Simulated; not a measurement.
The calculation used DFT PBE, scalar-relativistic, plane waves, PAW. All cells share a 420 eV cutoff and Γ-centred k meshes spaced at most about 0.3 Å⁻¹ (2π included). No spin polarisation in the final relaxations.

These are static total energies at zero pressure.

Compare these two cells of MgCdTe2, each relaxed at this level.

A.

Space group P-4m2 (No. 115). a = 4.650 Å, b = 4.650 Å, c = 6.538 Å, α = 90.00°, β = 90.00°, γ = 90.00°
| atom | site | symmetry | x | y | z |
| --- | --- | --- | --- | --- | --- |
| Mg | 1c | -4m2 | 0.5000 | 0.5000 | 0.5000 |
| Cd | 1a | -4m2 | 0.0000 | 0.0000 | 0.0000 |
| Te | 2g | 2mm. | 0.0000 | 0.5000 | 0.2561 |

B.

Space group R3m:H (No. 160). a = 4.646 Å, b = 4.646 Å, c = 22.677 Å, α = 90.00°, β = 90.00°, γ = 120.00°
```tsv
atom	site	symmetry	x	y	z
Mg	3a	3m	0.3333	0.6667	0.1658
Cd	3a	3m	0.0000	0.0000	0.0005
Te	3a	3m	0.0000	0.0000	0.1268
Te	3a	3m	0.3333	0.6667	0.2902
```

Task: Which placement of the atoms is lower in energy, and by how much?

Result: They are level within the accuracy (under 1 meV/atom apart). The two share one framework of sites and differ in which element sits where. A has Mg and Cd ordered on zinc blende sites, space group P-4m2 (No. 115), 35.3 Å³/atom and a gap of 1.38 eV on its mesh; B has Mg and Cd ordered on zinc blende sites, space group R3m (No. 160), 35.3 Å³/atom and a gap of 1.24 eV. Counting Te atoms around Cd and Mg (those within 1.25 times the shortest such distance or 1.15 times the sum of covalent radii), A and B both have Mg 4, Cd 4. In A, around Mg lie 4 Te at 2.82 Å; Cd is surrounded by 4 Te at 2.86 Å; around Te lie 2 Mg at 2.82 Å and 2 Cd at 2.86 Å. In B, around Mg lie 4 Te at 2.82 Å; Cd has 4 Te at 2.86 Å; Te on its first site is surrounded by 3 Mg at 2.82 Å and 1 Cd at 2.86 Å; 1 more site not described. Origin: A is a Materials Project cell, relaxed; B is a Materials Project cell, relaxed.

These runs have no spin–orbit coupling, which can matter for Te. Kohn–Sham gaps at this level usually fall short of measured ones. The missing spin–orbit coupling can work the other way here.

Cost: of two of the runs behind this (PBE cell relaxation; inputs of 4 atoms), the shorter took 81 s of wall time and the longer 89 s, on one thread of Intel Xeon Platinum 8375C (Ice Lake). Launch command: `dft run input.yaml --threads 1 --pin off --max-ram 2560MiB --backend cpu --events-out ev --progress --plain --runs-dir out`. The hosts were shared, and the program was a development build.
